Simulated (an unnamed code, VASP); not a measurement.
## Two plane-wave programs on ScAl

The input INCAR:

```
SYSTEM = ScAl
PREC = Accurate
ENCUT = 600
EDIFF = 1E-7
ISMEAR = -1
SIGMA = 0.05
LREAL = .FALSE.
LASPH = .TRUE.
NELM = 60
ALGO = Normal
ISIF = 3
LWAVE = .FALSE.
LCHARG = .FALSE.
GGA = B5
ALDAX = 1.0
AGGAX = 1.0
AGGAC = 1.0
ALDAC = 0.0
IBRION = 2
NSW = 60
EDIFFG = -0.02
```

File KPOINTS:

```
regular mesh
0
G
  8 8 8
  0 0 0
```

The input POSCAR:

```
ScAl
1.0
    3.3703489700      0.0000000000      0.0000000000
    0.0000000000      3.3703489700      0.0000000000
    0.0000000000      0.0000000000      3.3703489700
Sc Al
1 1
Direct
    0.5000000000      0.5000000000      0.5000000000
    0.0000000000      0.0000000000      0.0000000000
```

Contents of input.yaml:

```yaml
crystal:
  lattice:
    - [3.37034897, 0.0, 0.0]
    - [0.0, 3.37034897, 0.0]
    - [0.0, 0.0, 3.37034897]
  atoms:
    - { symbol: Sc, position: [0.5, 0.5, 0.5] }
    - { symbol: Al, position: [0.0, 0.0, 0.0] }
hamiltonian:
  xc: blyp
  pseudopotentials: { kind: paw }
kpoints:
  mp_grid: { grid: [8, 8, 8] }
scf:
  occupations: { method: fermi_dirac, width: 0.05 }
output:
  forces: true
  stress: true
  eigenvalues: true
  write_density: true
  write_potential: true
  elf: true
  volumetric_format: npy
relax:
  f_tol: 0.01
  max_steps: 40
  cell: { stress_tol: 0.05 }
```

The cell comes from a database or a generator and needn't be the stable form of this composition.

Alike in both runs: task relaxation of cell and atoms; functional BLYP; k mesh 8 × 8 × 8; occupations fermi-dirac, width 0.05 eV; no spin polarisation.

|  | VASP | unnamed code |
| --- | --- | --- |
| version | VASP 6.6.1 | unnamed code |
| potentials or method | VASP PAW PBE potentials, release 64 (Sc_sv, Al) | unnamed-code PAW |
| plane-wave cutoff (eV) | 600 | 420 |
| valence electrons in the cell | 14 | 14 |

```tsv
	VASP	unnamed code	unnamed code less VASP
gap on the k mesh at the Fermi level, each at its own relaxed structure (eV)	none	none	-
relaxed volume (Å³/atom)	19.91	19.87	-0.044
relaxed cell length with the largest relative difference (Å)	3.415	3.413	-0.0025
energy change over the relaxation (meV/atom)	-7	-6	+0.7
```

A gap of «none» marks a metal or a gap that the smearing closes.

Caveats: the PAW data sets were made with another functional, which shifts forces and pressure a little (VASP); the plane-wave basis is chosen anew once the cell has moved, so the energies of steps on either side of that aren't comparable (unnamed code); the PAW data sets come from PBE, with cores solved anew for the run's functional, which leaves a small shift of forces and pressure (unnamed code).

How long it took:

- unnamed code: 3.4 s of wall time on 2 threads of an Arm Neoverse V1, started by `dft run input.yaml --threads 2 --pin off --max-ram 5632MiB --backend cpu --events-out ev --progress --plain --runs-dir out`.

Each run was timed once on a shared host, so it is rough. The unnamed code's time covers its whole relaxation, of 5 steps. The unnamed code was a development build. These times show the scale of the cost.
